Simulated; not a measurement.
# EuCoGe3 (I4mm): band structure with PBEsol

Aim: the band structure of EuCoGe3 with PBEsol.

Everything below comes from runs of the program. Logs are shortened: lines on timing, memory, paths and dates and some standing lists are left out, and cuts for length are marked.

## 1. Starting point

It takes space group I4mm (No. 107, tetragonal). Conventional cell: a = 4.289 Å, b = 4.289 Å, c = 9.859 Å, α = 90.00°, β = 90.00°, γ = 90.00°. Around Eu (site symmetry 4mm) lie 12 Ge at 3.11 to 3.29 Å and 5 Co at 3.35 to 3.42 Å. Ge (site symmetry 2mm) is surrounded by 2 Co at 2.33 Å. Ge (site symmetry 4mm) has 1 Co at 2.27 Å as nearest neighbours. Co (site symmetry 4mm) has 5 Ge at 2.27 to 2.33 Å as nearest neighbours.

The cell is a database's computed one.

## 2. Band structure, PBEsol, collinear spin, ferromagnetic start

input.yaml

```yaml
crystal:
  lattice:
    - [-2.1443181821, 2.1443181821, 4.9292683347]
    - [2.1443181821, -2.1443181821, 4.9292683347]
    - [2.1443181821, 2.1443181821, -4.9292683347]
  atoms:
    - { symbol: Eu, position: [0.99712673, 0.99712673, 0.0], spin: 7.0 }
    - { symbol: Ge, position: [0.25062285, 0.75062285, 0.5] }
    - { symbol: Ge, position: [0.75062285, 0.25062285, 0.5] }
    - { symbol: Ge, position: [0.42741127, 0.42741127, 0.0] }
    - { symbol: Co, position: [0.65732027, 0.65732027, 0.0], spin: 2.0 }
hamiltonian:
  xc: pbesol
  pseudopotentials: { kind: paw }
magnetization:
  spin_polarized: true
kpoints:
  mp_grid: { grid: [9, 9, 9] }
  band_path:
    path:
      - [[0.0, 0.0, 0.0], [0.0, 0.0, 0.5], [-0.0946201298, 0.0946201298, 0.5], [-0.2973100649, 0.2973100649, 0.2973100649], [0.0, 0.0, 0.0], [0.5, 0.5, -0.5], [0.2973100649, 0.7026899351, -0.2973100649], [0.0, 0.5, 0.0], [0.25, 0.25, 0.25], [0.5, 0.5, -0.0946201298], [0.5, 0.5, -0.5]]
      - [[0.0, 0.0, 0.5], [0.25, 0.25, 0.25]]
    npoints: 14
scf:
  occupations: { method: fermi_dirac, width: 0.05 }
  n_extra_bands: 12
output:
  forces: true
  stress: true
  eigenvalues: true
  fatbands: true
  write_density: true
  write_potential: true
  elf: true
  volumetric_format: npy
```

Potentials or basis: built-in PAW.

Run with:

```bash
$ dft run input.yaml --threads 2 --pin off --max-ram 5632MiB --backend cpu --events-out ev --progress --plain --runs-dir out
```

Standard output:

```text
Warning: the band count 50 (scf.n_extra_bands) hosts the net moment |M| = 9.0000 μB (N_el = 76) but caps the reachable moment at 2·n_bands − N_el = 24.0000 μB, below the 51 bands that the automatic rule leaves for it — a moment growing past the seed, or the majority channel's smearing tail, pins there with fewer empty majority states than that count leaves; raise or omit scf.n_extra_bands unless the cap is intended
Warning: RAYON_NUM_THREADS=2 ignored (pool sized by the plan → 2); use --threads N
Eu: projections on atomic orbitals take those of the free atom [Kr 4d10] 4f7 5s2 5p6 5d0 6s2, of charge +0.00 (hamiltonian.pseudopotentials.projection_atoms); the dataset's partial waves leave at most 1.0e-3 of an orbital's norm unspanned inside its sphere
scf.n_extra_bands = 12 over 38 filled bands (N_el = 76.0): the run solves 50 bands
Engine: dft, aarch64-unknown-linux-gnu
Pseudopotentials: kind: paw
Pseudopotential: Eu, paw, valence charge 17, recommended cutoff 420 eV (normal), Eu.paw
Pseudopotential: Ge, paw, valence charge 14, recommended cutoff 420 eV (normal), Ge.paw
Pseudopotential: Co, paw, valence charge 17, recommended cutoff 420 eV (normal), Co.paw
Functional definition: PBEsol
  exchange = pbesol_x
  correlation = pbesol_c
Crystal: 5 atoms, lattice volume = 90.661 Å³
Basis set: ecut = 420 eV, 1753 PW (Γ), exchange–correlation on 80×80×80 points (8 copies of the dense FFT grid, shifted against one another)
Bands: 50, of which v1, the nominal top of the filled ones, is band 38 counted from 1 (37 counted from 0)
Symmetry: 8 space group operations
Space group: I4mm (ITA 107), of the structure as read, at distance tolerance 4.5e-5 Å
Magnetic group: BNS 107.227 (UNI 887), of the structure as read, at distance tolerance 4.5e-5 Å
k-points: 75 of 729 (time reversal used)
Non-local potential: Eu, projectors of the file, l = 0: 3, l = 1: 2, l = 2: 2, l = 3: 3
Non-local potential: Ge, projectors of the file, l = 0: 2, l = 1: 2, l = 2: 3, l = 3: 1
Non-local potential: Co, projectors of the file, l = 0: 3, l = 1: 2, l = 2: 3, l = 3: 1
PAW form: soft (Blöchl's): semilocal exchange-correlation on the pseudo side does not see the compensation charge
PAW frozen core: Eu, regenerated for the run's functional, and the local potential with it (the file was generated under x = pbe(κ = 0.804, μ = 0.2195149727645171), c = pbe(β = 0.06672455060314922))
PAW frozen core: Ge, regenerated for the run's functional, and the local potential with it (the file was generated under x = pbe(κ = 0.804, μ = 0.2195149727645171), c = pbe(β = 0.06672455060314922))
PAW frozen core: Co, regenerated for the run's functional, and the local potential with it (the file was generated under x = pbe(κ = 0.804, μ = 0.2195149727645171), c = pbe(β = 0.06672455060314922))
PAW one-centre angular grid: Eu, 590 points (default); XC on 64 Gauss nodes
PAW one-centre angular grid: Ge, 590 points (default); XC on 64 Gauss nodes
PAW one-centre angular grid: Co, 590 points (default); XC on 64 Gauss nodes
Initial density: superposition of atomic densities (chi_scale 0.1, normalization cell)
Starting moments: Σ|m| = 9 μB on 2 of 5 sites
Initial wavefunctions: pseudopotential atomic-orbital guess
Functional: x = pbesol(κ = 0.804, μ = 0.12345679012345678), c = pbesol(β = 0.046)
iter 1 solved again at ethr=1.74e-3 eV; its pass at ethr=3.10e-3 eV (dr2=1.32e0 eV) is discarded
SCF iter   1: F=—  HF=-26519.405609 eV  |F-HF|=—  |Δ(HF+E_count)|=         —  Δρ=9.21e-2 (↑9.21e-2 ↓7.34e-2)  dr2=1.34e0  dr2_m=5.45e0  M=6.749 μB ∫|m|=7.017 μB  β_m=0.30  ethr=1.74e-3  ⟨swp⟩=1.0  Hψ=34801  notcnv=0
Mixer restart at iter 1: flushing history
preconditioner: auto → Kerker (q_TF=auto, 2.649 Å⁻¹)  [metal: Δε(μ)=0.008 eV  Ē_g=17.434 eV  σ=0.050 eV  W_gap=0.04  n_scr=32 (ndim 8)  ℏωp=31.7 eV  f_vac=0.000  D(μ)=5.54/eV (n_scr^D=52)]
spin=Collinear: Kerker preconditioning applied to the charge; magnetization (m = ρ↑ − ρ↓) channel mixes plain (no charge-response kernel on spin).
SCF iter   2: F=—  HF=-26519.446854 eV  |F-HF|=—  |Δ(HF+E_count)|=   4.12e-2  Δρ=7.05e-2 (↑5.53e-2 ↓7.05e-2)  dr2=1.60e0  dr2_m=3.15e0  M=6.674 μB ∫|m|=6.918 μB  β_m=0.65  ethr=1.74e-3  ⟨swp⟩=2.0  Hψ=9683  notcnv=0
SCF iter   3: F=—  HF=-26521.257300 eV  |F-HF|=—  |Δ(HF+E_count)|=    1.81e0  Δρ=4.26e-2 (↑4.26e-2 ↓1.21e-2)  dr2=9.41e-1  dr2_m=3.31e-1  M=6.599 μB ∫|m|=6.796 μB  β_m=0.66  ethr=1.74e-3  ⟨swp⟩=3.1  Hψ=17086  notcnv=0  defer=391
SCF iter   4: F=—  HF=-26520.842797 eV  |F-HF|=—  |Δ(HF+E_count)|=   4.15e-1  Δρ=1.03e-2 (↑1.03e-2 ↓8.27e-3)  dr2=4.48e-1  dr2_m=5.16e-3  M=6.597 μB ∫|m|=6.829 μB  β_m=0.67  ethr=1.24e-3  ⟨swp⟩=2.5  Hψ=16015  notcnv=0  defer=387
SCF iter   5: F=—  HF=-26520.803666 eV  |F-HF|=—  |Δ(HF+E_count)|=   3.91e-2  Δρ=7.54e-3 (↑7.54e-3 ↓6.11e-3)  dr2=8.78e-2  dr2_m=6.74e-4  M=6.620 μB ∫|m|=6.875 μB  β_m=0.70  ethr=5.90e-4  ⟨swp⟩=2.8  Hψ=11143  notcnv=0  defer=387
SCF iter   6: F=—  HF=-26520.837822 eV  |F-HF|=—  |Δ(HF+E_count)|=   3.42e-2  Δρ=1.01e-2 (↑1.01e-2 ↓7.65e-3)  dr2=1.95e-1  dr2_m=3.00e-3  M=6.646 μB ∫|m|=6.917 μB  β_m=0.85  ethr=1.15e-4  ⟨swp⟩=2.1  Hψ=10685  notcnv=0  defer=383
SCF iter   7: F=—  HF=-26520.862682 eV  |F-HF|=—  |Δ(HF+E_count)|=   2.49e-2  Δρ=1.89e-3 (↑1.89e-3 ↓1.70e-3)  dr2=1.20e-2  dr2_m=1.33e-4  M=6.653 μB ∫|m|=6.936 μB  β_m=0.81  ethr=1.15e-4  ⟨swp⟩=2.7  Hψ=14895  notcnv=0  defer=383
SCF iter   8: F=—  HF=-26520.862527 eV  |F-HF|=—  |Δ(HF+E_count)|=   1.55e-4  Δρ=1.42e-3 (↑1.42e-3 ↓4.40e-4)  dr2=4.02e-3  dr2_m=3.00e-4  M=6.659 μB ∫|m|=6.942 μB  β_m=0.77  ethr=1.57e-5  ⟨swp⟩=2.1  Hψ=14768  notcnv=0  defer=376
SCF iter   9: F=—  HF=-26520.862658 eV  |F-HF|=—  |Δ(HF+E_count)|=   1.31e-4  Δρ=4.05e-4 (↑4.05e-4 ↓2.59e-4)  dr2=7.40e-4  dr2_m=1.85e-5  M=6.662 μB ∫|m|=6.943 μB  β_m=0.88  ethr=5.29e-6  ⟨swp⟩=2.0  Hψ=13597  notcnv=0  defer=378
SCF iter  10: F=—  HF=-26520.862495 eV  |F-HF|=—  |Δ(HF+E_count)|=   1.63e-4  Δρ=2.05e-4 (↑2.05e-4 ↓1.47e-4)  dr2=4.89e-5  dr2_m=5.36e-6  M=6.662 μB ∫|m|=6.943 μB  β_m=0.94  ethr=9.73e-7  ⟨swp⟩=2.0  Hψ=13498  notcnv=0  defer=378
SCF iter  11: F=—  HF=-26520.862264 eV  |F-HF|=—  |Δ(HF+E_count)|=   2.31e-4  Δρ=1.42e-4 (↑1.42e-4 ↓8.51e-5)  dr2=3.29e-5  dr2_m=1.93e-6  M=6.661 μB ∫|m|=6.941 μB  β_m=0.91  ethr=6.44e-8  ⟨swp⟩=2.0  Hψ=13229  notcnv=0  defer=378
SCF iter  12: F=—  HF=-26520.862273 eV  |F-HF|=—  |Δ(HF+E_count)|=   8.99e-6  Δρ=5.93e-5 (↑5.93e-5 ↓5.18e-5)  dr2=8.53e-6  dr2_m=1.42e-7  M=6.660 μB ∫|m|=6.940 μB  β_m=0.80  ethr=4.33e-8  ⟨swp⟩=2.0  Hψ=13084  notcnv=0  defer=378
SCF iter  13: F=—  HF=-26520.862273 eV  |F-HF|=—  |Δ(HF+E_count)|=   2.47e-7  Δρ=1.53e-5 (↑1.53e-5 ↓1.18e-5)  dr2=6.13e-7  dr2_m=1.01e-8  M=6.660 μB ∫|m|=6.940 μB  β_m=0.90  ethr=1.12e-8  ⟨swp⟩=2.0  Hψ=9046  notcnv=0  defer=378
SCF iter  14: F=—  HF=-26520.862273 eV  |F-HF|=—  |Δ(HF+E_count)|=   5.16e-8  Δρ=7.93e-6 (↑7.93e-6 ↓5.52e-6)  dr2=1.35e-7  dr2_m=6.71e-9  M=6.660 μB ∫|m|=6.940 μB  β_m=0.73  ethr=8.07e-10  ⟨swp⟩=3.0  Hψ=13730  notcnv=0  defer=378
SCF iter  15: F=—  HF=-26520.862273 eV  |F-HF|=—  |Δ(HF+E_count)|=   2.10e-8  Δρ=3.00e-6 (↑3.00e-6 ↓2.87e-6)  dr2=3.11e-8  dr2_m=1.46e-10  M=6.660 μB ∫|m|=6.940 μB  β_m=0.70  ethr=1.77e-10  ⟨swp⟩=2.0  Hψ=12057  notcnv=0  defer=378
SCF iter  16: F=-26520.862273 eV  HF=-26520.862273 eV  |F-HF|=7.62e-8  |Δ(HF+E_count)|=   8.12e-9  Δρ=6.68e-6 (↑6.68e-6 ↓3.88e-6)  dr2=7.89e-8  dr2_m=5.88e-9  M=6.660 μB ∫|m|=6.940 μB  ethr=4.09e-11  ⟨swp⟩=13.7  Hψ=50434  notcnv=0
SCF 1 converged in 16 iterations: F = -26520.862273 eV  dr2 = 7.89e-8
NSCF: frozen V_eff on 156 k-points
SCF converged after 16 iterations
Magnetization: 6.6600 μB (41.3300 up, 34.6700 down)
Absolute magnetization: 6.9383 μB (∫|ρ↑−ρ↓|, with the PAW one-centre terms)
Spin contamination: 0.1720 ħ² per cell (⟨S²⟩ above its minimum at these occupations)
Per-site moments (μB) at R_I (Å): [(6.617314695785479, 1.2826409944097645), (-0.010222383294739073, 0.9624768018244201), (-0.01022238329473942, 0.9624768018244201), (-0.004940703277579972, 0.9349586016890978), (-0.08085076590284407, 0.9349586016890978)]
Free energy (F): -26520.862273 eV
Harris-Foulkes:  -26520.862273 eV  (|F-HF|=7.62e-8)
Internal energy: -26520.833985 eV  (E = F + TS)
E sigma→0 (E₀):  -26520.848129 eV
Entropy (-TS):   -0.028288 eV (-5.658 meV/atom)
Fermi energy:    13.267283 eV
--- Per-component energies (eV) ---
  E_band       = -538.174768
  E_kinetic    = 1151.452754
  E_local      = -11766.737218  (includes V_loc(G=0)·N_el)
  E_nonlocal   = 2179.483892
  E_hartree    = 5073.991226
  E_xc         = -564.772967
  E_vxc        = -609.081996  (∫ρ·V_xc dr)
  E_paw        = -13700.512778  (= ΣΔE_a)
  E_vpaw       = -1641.253104  (= ΣTr[D̂ρ^β])
  E_aug_tail   = 0.001152  (compensation charges beyond the density's cutoff)
  E_ewald      = -8897.269106
  E_core_change = 3.529059  (= ΣΔE_core)
  E_smearing   = -0.028288  (= −TS)
  E_closure    = 0.000000  (closes the sum)
  Σ components = -26520.862273   (vs F -26520.862273, Δ=0.00e0)
--- Forces (eV/Å), atoms counted from 1 ---
  atom   1  Eu    -0.00000000     0.00000000    -0.07700968
  atom   2  Ge    -0.00000000     0.00000000    -0.01622064
  atom   3  Ge    -0.00000000    -0.00000000    -0.01622064
  atom   4  Ge     0.00000000    -0.00000000     0.06761691
  atom   5  Co     0.00000000    -0.00000000     0.04183308
  max |Σ_I F_I| component: 9.81e-7 eV/Å
--- Stress (GPa, compression-positive) ---
       -2.881261      -0.000000      -0.000000
       -0.000000      -2.881261      -0.000000
       -0.000000      -0.000000      -2.934625
  P = ⅓ Tr σ = -2.8990 GPa (-28.990 kbar)
--- Band table (eV; the first three rows and the last of 150) ---
  k-point 0 ↑: bands = ["-80.9311", "-44.4111", "-44.4111", "-44.3354", "-27.7950", "-11.1310", "-11.1147", "-11.1000", "-11.1000", "-11.0665", "-11.0188", "-11.0079", "-11.0029", "-10.9764", "-10.9747", "-10.9747", "-10.9577", "-10.9355", "-10.9355", "-10.9295", "-6.5808", "-6.4968", "-6.4968", "1.2547", "6.2334", "7.1608", "9.4365", "9.4365", "9.4679", "11.1344", "11.7970", "11.8740", "12.3966", "12.3966", "12.6800", "12.6800", "12.9323", "12.9323", "12.9461", "12.9975", "13.0307", "14.0810", "14.0810", "14.1441", "14.9799", "16.4960", "17.7492", "18.0810", "18.0810", "18.3667"]
  k-point 1 ↑: bands = ["-80.9311", "-44.4111", "-44.4111", "-44.3354", "-27.7942", "-11.1279", "-11.1075", "-11.0988", "-11.0978", "-11.0699", "-11.0158", "-11.0078", "-11.0044", "-10.9852", "-10.9747", "-10.9737", "-10.9587", "-10.9375", "-10.9372", "-10.9301", "-6.5774", "-6.5132", "-6.5096", "1.4665", "6.2525", "6.5920", "8.9231", "9.8361", "9.9762", "11.4333", "11.7052", "11.7656", "12.2195", "12.3455", "12.5524", "12.7229", "12.9231", "12.9263", "12.9770", "12.9937", "13.0467", "13.2958", "13.5863", "15.1969", "15.3055", "16.7280", "17.0014", "18.0379", "18.2570", "18.8010"]
  k-point 2 ↑: bands = ["-80.9311", "-44.4112", "-44.4112", "-44.3353", "-27.7922", "-11.1214", "-11.0964", "-11.0927", "-11.0881", "-11.0785", "-11.0172", "-11.0108", "-11.0041", "-10.9973", "-10.9749", "-10.9710", "-10.9607", "-10.9444", "-10.9408", "-10.9297", "-6.5705", "-6.5497", "-6.5422", "2.0679", "5.7241", "6.1516", "8.6016", "10.1159", "10.1786", "11.1322", "11.3836", "11.8378", "11.8443", "12.2329", "12.5443", "12.8449", "12.9148", "12.9266", "12.9662", "12.9804", "13.0069", "13.0662", "14.2893", "15.1445", "15.9752", "16.5727", "17.3403", "17.9648", "18.1645", "18.6367"]
  k-point 74 ↓: bands = ["-81.0208", "-44.4920", "-44.4920", "-44.4377", "-24.8317", "-11.1323", "-11.1131", "-11.1045", "-11.1039", "-11.0703", "-11.0223", "-11.0076", "-11.0060", "-10.9832", "-10.9789", "-10.9767", "-10.9604", "-10.9364", "-10.9345", "-10.9326", "-4.4991", "-4.3371", "-4.3075", "2.1699", "4.7082", "6.6616", "9.7241", "9.8657", "10.4036", "11.5548", "11.6095", "11.8558", "12.2292", "13.7504", "14.3063", "15.0376", "15.1015", "15.6800", "16.0978", "16.3462", "16.3527", "17.0139", "17.0325", "17.2754", "17.3937", "17.6013", "17.6181", "17.6946", "17.7547", "18.2851"]
```

It took 2.6 min on 2 threads of Arm Neoverse V2, shared host; peak memory 0.87 GiB.

Results:

| Quantity | Value |
| --- | --- |
| Free energy | -26520.8623 eV |
| Pressure | -2.9 GPa |
| Largest force | 0.077 eV/Å |
| Band gap on the k mesh | none (metal or under the smearing width) |
| Net moment | 6.66 μB per cell |
| Absolute moment | 6.94 μB per cell |
| Site moments | Eu +6.62; Ge -0.01, -0.00; Co -0.08 μB |

Forces on the atoms (eV/Å):
```
Eu   0.000  0.000 -0.077
Ge   0.000  0.000 -0.016
Ge   0.000  0.000 -0.016
Ge   0.000  0.000  0.068
Co   0.000  0.000  0.042
```

Levels at the corners of the path, in eV from the Fermi level:
Spin up:
```csv
point,band 37,band 38,band 39,band 40,band 41,band 42,band 43,band 44,band 45,band 46
Γ,-0.33,-0.33,-0.32,-0.27,-0.24,0.81,0.81,0.88,1.71,3.23
X,-0.36,-0.34,-0.33,-0.32,-0.31,-0.26,2.10,2.63,4.06,4.07
Y,-0.36,-0.34,-0.33,-0.31,-0.29,-0.24,1.94,2.51,3.62,3.91
S,-0.36,-0.33,-0.30,-0.27,-0.26,0.31,1.08,1.76,2.49,2.64
Γ,-0.33,-0.33,-0.32,-0.27,-0.24,0.81,0.81,0.88,1.71,3.23
Z,-0.30,-0.21,-0.20,-0.20,0.04,1.51,1.51,1.73,1.85,3.15
S1,-0.36,-0.33,-0.30,-0.27,-0.26,0.31,1.08,1.76,2.49,2.64
N,-0.36,-0.34,-0.30,-0.29,-0.17,0.31,0.80,1.70,1.91,1.91
P,-0.37,-0.35,-0.33,-0.33,-0.31,-0.22,1.33,3.08,3.08,4.20
Y1,-0.36,-0.34,-0.33,-0.31,-0.29,-0.24,1.94,2.51,3.62,3.91
Z,-0.30,-0.21,-0.20,-0.20,0.04,1.51,1.51,1.73,1.85,3.15
X,-0.36,-0.34,-0.33,-0.32,-0.31,-0.26,2.10,2.63,4.06,4.07
P,-0.37,-0.35,-0.33,-0.33,-0.31,-0.22,1.33,3.08,3.08,4.20
```
Spin down:
```
point  band 32  band 33  band 34  band 35  band 36  band 37  band 38  band 39
    Γ    -1.45    -0.82    -0.82     0.42     0.42     1.00     1.93     3.85
    X    -1.75    -1.60    -0.95    -0.94     2.10     2.56     3.66     4.14
    Y    -1.56    -1.52    -0.99    -0.72     1.99     2.49     3.39     3.91
    S    -1.51    -1.46    -0.71     0.10     0.97     1.81     2.51     2.77
    Γ    -1.45    -0.82    -0.82     0.42     0.42     1.00     1.93     3.85
    Z    -1.42    -1.14     0.11     1.77     1.77     1.79     2.36     2.61
   S1    -1.51    -1.46    -0.71     0.10     0.97     1.81     2.51     2.77
    N    -1.59    -1.29    -0.47     0.01     0.53     1.66     1.91     2.20
    P    -1.51    -1.22    -1.22    -1.02     1.37     2.99     2.99     4.16
   Y1    -1.56    -1.52    -0.99    -0.72     1.99     2.49     3.39     3.91
    Z    -1.42    -1.14     0.11     1.77     1.77     1.79     2.36     2.61
    X    -1.75    -1.60    -0.95    -0.94     2.10     2.56     3.66     4.14
    P    -1.51    -1.22    -1.22    -1.02     1.37     2.99     2.99     4.16
```

Caveat: spin-orbit coupling is left out, which moves the levels of the heavy elements; without U or exact exchange the f levels are misplaced, which can close gaps and shift moments and volumes; the PAW data sets come from PBE, with cores solved anew for the run's functional, which leaves a small shift of forces and pressure. The state reached can hang on the start; a lower one may exist.

## 3. The reference run

An earlier run on the cell as given: functional PBEsol; potentials or basis built-in PAW; cutoff 420 eV (not typed: the program's choice for these potentials); k mesh 9 × 9 × 9; occupations fermi-dirac, width 0.05 eV; collinear spin, ferromagnetic start; starting moments [7.0, 0.0, 0.0, 0.0, 2.0] μB.

* Pressure: -2.9 GPa
* Largest force: 0.077 eV/Å
* Band gap on the k mesh: none (metal or under the smearing width)
* Net moment: 6.66 μB per cell
* Absolute moment: 6.94 μB per cell
* Site moments: Eu +6.62; Ge -0.01, -0.00; Co -0.08 μB
